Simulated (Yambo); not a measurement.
A run of Yambo 5.3.0 is set up as follows.

optics5.in

```
optics
chi
tddft
Chimod= "LRC"
% BndsRnXd
 1 | 35 |
%
NGsBlkXd= 4 Ry
% LongDrXd
 1 | 1 | 1 |
%
% QpntsRXd
 1 | 1 |
%
% EnRngeXd
 0 | 20 | eV
%
% DmRngeXd
 0.05 | 0.05 | eV
%
ETStpsXd= 200
LRC_alpha= -0.2
```

scf.in

```
&CONTROL
  calculation = 'scf'
  prefix = 'pwscf'
  outdir = './tmp'
  pseudo_dir = './pseudo'
/
&SYSTEM
  ibrav = 0
  nat = 2
  ntyp = 2
  ecutwfc = 80
  nbnd = 22
  occupations = 'smearing'
  smearing = 'fd'
  degauss = 0.00367493
  force_symmorphic = .true.
/
&ELECTRONS
  conv_thr = 4d-10
  electron_maxstep = 120
  mixing_beta = 0.5
/
ATOMIC_SPECIES
Te   127.6000 Te.upf
In   114.8180 In.upf
CELL_PARAMETERS angstrom
   0.0000000000    3.0800000000    3.0800000000
   3.0800000000    0.0000000000    3.0800000000
   3.0800000000    3.0800000000    0.0000000000
ATOMIC_POSITIONS crystal
Te     0.5000000000    0.5000000000    0.5000000000
In     0.0000000000    0.0000000000    0.0000000000
K_POINTS automatic
8 8 8 0 0 0
```

Contents of nscf.in:

```
&CONTROL
  calculation = 'nscf'
  prefix = 'pwscf'
  outdir = './tmp'
  pseudo_dir = './pseudo'
/
&SYSTEM
  ibrav = 0
  nat = 2
  ntyp = 2
  ecutwfc = 80
  nbnd = 35
  occupations = 'smearing'
  smearing = 'fd'
  degauss = 0.00367493
  force_symmorphic = .true.
/
&ELECTRONS
  conv_thr = 1d-08
  diago_full_acc = .true.
  diago_thr_init = 1d-06
/
ATOMIC_SPECIES
Te   127.6000 Te.upf
In   114.8180 In.upf
CELL_PARAMETERS angstrom
   0.0000000000    3.0800000000    3.0800000000
   3.0800000000    0.0000000000    3.0800000000
   3.0800000000    3.0800000000    0.0000000000
ATOMIC_POSITIONS crystal
Te     0.5000000000    0.5000000000    0.5000000000
In     0.0000000000    0.0000000000    0.0000000000
K_POINTS automatic
8 8 8 0 0 0
```

Potentials or basis: PseudoDojo 0.4.1 SR PBEsol standard.

Command:

```console
$ OMP_NUM_THREADS=1 pw.x -in scf.in > scf.out
$ OMP_NUM_THREADS=1 pw.x -in nscf.in > nscf.out
$ cd tmp/pwscf.save; p2y; mv SAVE ../..; cd ../..
$ OMP_NUM_THREADS=1 yambo
$ OMP_NUM_THREADS=1 yambo -F optics5.in -J optics5 -C optics5_out
```

Q: What does it give for the band gap on the k mesh, mean-field level?

A: None (metal or under the smearing width).

Dielectric function (along the field direction of the input):
```csv
energy (eV),real part,imaginary part
0.30,16.71,0.09
0.90,19.37,0.40
1.61,37.45,4.35
2.31,-17.51,27.19
3.02,4.83,11.93
3.62,-4.00,14.05
4.32,1.67,8.72
5.03,-8.28,5.67
5.73,-1.89,1.86
6.33,-3.70,4.70
7.04,0.18,3.23
7.74,-2.17,1.48
8.44,-1.39,1.44
9.05,-1.15,0.95
9.75,-0.61,1.96
10.45,-0.10,0.96
11.16,-0.10,0.69
11.76,-0.20,0.50
12.46,-0.02,0.53
13.17,0.14,0.20
13.87,0.35,0.22
14.47,0.45,0.26
15.18,0.45,0.27
15.88,0.60,0.27
16.58,0.67,0.34
17.19,0.52,0.36
17.89,0.61,0.43
18.59,0.74,0.40
19.30,0.53,0.28
20.00,0.50,0.29
```

Caveat: the intraband (Drude) term of the metal is left out; the ground state has no gap, which makes the many-body step unreliable; the long-range kernel's strength is typed, not fitted to the crystal's screening; spectra need much finer meshes, so this one isn't converged; independent-particle spectra lack excitons. Spin-orbit coupling is left out, which matters for the levels of Te.

Time and hardware: the Yambo run behind this (2 atoms in its input) took 30 s of wall time on one thread of AMD EPYC 7R43 (Zen 3). The host was shared with other jobs, which can slow a run. The ground-state run before it isn't counted.
